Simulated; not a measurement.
Input and command of a plane-wave DFT calculation:

```yaml
crystal:
  lattice:
    - [-6.6999343902, -6.6999343902, -6.6999343902]
    - [6.6999343902, 6.6999343902, -6.6999343902]
    - [6.6999343902, -6.6999343902, 6.6999343902]
  atoms:
    - { symbol: Ti, position: [0.25, 0.5, 0.25], spin: 2.0 }
    - { symbol: K, position: [0.25, 0.25, 0.5] }
    - { symbol: K, position: [0.0, 0.5, 0.5] }
    - { symbol: K, position: [0.25, 0.0, 0.75] }
    - { symbol: K, position: [0.0, 0.25, 0.75] }
    - { symbol: K, position: [0.75, 0.5, 0.75] }
    - { symbol: K, position: [0.25, 0.75, 0.0] }
    - { symbol: K, position: [1.0, 0.0, 0.0] }
    - { symbol: K, position: [0.75, 0.25, 0.0] }
    - { symbol: K, position: [0.5, 0.5, 0.0] }
    - { symbol: K, position: [0.0, 0.75, 0.25] }
    - { symbol: K, position: [0.75, 0.0, 0.25] }
    - { symbol: K, position: [0.5, 0.25, 0.25] }
    - { symbol: K, position: [0.75, 0.75, 0.5] }
    - { symbol: K, position: [0.5, 0.0, 0.5] }
    - { symbol: K, position: [0.5, 0.75, 0.75] }
    - { symbol: Br, position: [0.25, 0.75, 0.5] }
    - { symbol: Br, position: [0.25, 0.5, 0.75] }
    - { symbol: Br, position: [0.0, 0.75, 0.75] }
    - { symbol: Br, position: [0.25, 0.25, 0.0] }
    - { symbol: Br, position: [0.0, 0.5, 0.0] }
    - { symbol: Br, position: [0.75, 0.75, 0.0] }
    - { symbol: Br, position: [0.25, 0.0, 0.25] }
    - { symbol: Br, position: [0.0, 0.25, 0.25] }
    - { symbol: Br, position: [0.75, 0.5, 0.25] }
    - { symbol: Br, position: [0.5, 0.75, 0.25] }
    - { symbol: Br, position: [0.0, 0.0, 0.5] }
    - { symbol: Br, position: [0.75, 0.25, 0.5] }
    - { symbol: Br, position: [0.5, 0.5, 0.5] }
    - { symbol: Br, position: [0.75, 0.0, 0.75] }
    - { symbol: Br, position: [0.5, 0.25, 0.75] }
    - { symbol: Br, position: [0.5, 0.0, 0.0] }
  host:
    lattice:
      - [0.0, 3.3499671951, 3.3499671951]
      - [3.3499671951, 0.0, 3.3499671951]
      - [3.3499671951, 3.3499671951, 0.0]
    atoms:
      - { symbol: K, position: [0.0, 0.0, 0.0] }
      - { symbol: Br, position: [0.5, 0.5, 0.5] }
basis:
  ecutwfc: 420
  xc_grid: 2
kpoints:
  mp_grid: { grid: [2, 2, 2], shift: [0.5, 0.5, 0.5] }
hamiltonian:
  xc: pbe
scf:
  occupations: { method: gaussian, width: 0.01 }
output:
  forces: true
  stress: false
  eigenvalues: true
  populations: true
  charged_corrections:
    defect_position: [0.25, 0.5, 0.25]
    epsilon: [[5.6559, 0.0, 0.0], [0.0, 5.6559, 0.0], [0.0, 0.0, 5.6559]]
  write_density: true
  write_potential: true
  elf: true
  volumetric_format: npy
magnetization:
  spin_polarized: true
relax:
  adjacent_minimum: "off"
  f_tol: 0.025
  max_steps: 45
```

```bash
dft run input.yaml --threads 4 --pin off --max-ram 6144MiB --backend cpu --events-out ev --progress --plain --runs-dir out
```

Processor: Arm Neoverse V2, 4 threads, on a host shared with other jobs.

How long does it run, and how much memory does it take?

About 91 s on 4 threads of Arm Neoverse V2, with other jobs on the host, peak memory 3.3 GiB. It solves 163 bands at 2 k points (the mesh reduced by the symmetry that the task leaves, which can be less than the crystal's) with about 23455 plane waves, in 35 SCF iterations over 4 ionic steps.
